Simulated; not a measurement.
# SbAs: a fit and a missing row

SbAs, R-3m, a = 4.099 Å, c = 10.076 Å. The structure is a COD entry; whether it is the stable form wasn't checked. The program: r2SCAN, PAW, 500 eV, Γ-centred 12×12×12 mesh on 2 atoms, Gaussian smearing 0.10 eV; no spin polarisation. Shape and atoms are relaxed at each volume; pressure is positive in compression.

| V (Å³/atom) | P (GPa) |
| --- | --- |
| 22.971 | 5.12 |
| 23.704 | 2.33 |
| 24.438 | 0.00 |
| 25.171 | -1.97 |
| 25.904 | ? |

Problem. Take V0 = 24.438 Å³/atom, fit the third-order Birch–Murnaghan form to the other rows, and predict the missing pressure.

Solution. With the Eulerian strain f = ½[(V0/V)^(2/3) − 1] and y = P/[3f(1 + 2f)^(5/2)], the form is the line y = B0 + 1.5 B0 (B0′ − 4) f. Rows (f, y): 0.02107, 73.1; 0.01027, 71.9; -0.00975, 70.7. Means f = 0.007197, y = 71.900; Σ(Δf)² = 0.0004891, ΣΔfΔy = 0.03698; the slope is their ratio. y = 71.36 + 75.62 f GPa, so B0 = 71.4 GPa and B0′ = 4 + 2 × (75.62)/(3 × 71.36) = 4.71. At V = 25.904, f = -0.01905, y = 69.92 and P = -3.63 GPa. The run gave -3.66 GPa, so the fit is 0.03 GPa too high, a small miss on the scale of the series. The form still works here, 33 % of the fitted range beyond its end.

Wall-clock times with 2 atoms in the input, where recorded: r2SCAN fixed-volume relaxation (4 runs), 32 to 44 s each on one thread of Arm Neoverse V2; r2SCAN cell relaxation, 2.3 min on one thread of Arm Neoverse V1. Each time covers all that its run computed. The hosts were shared, and the program was a development build.
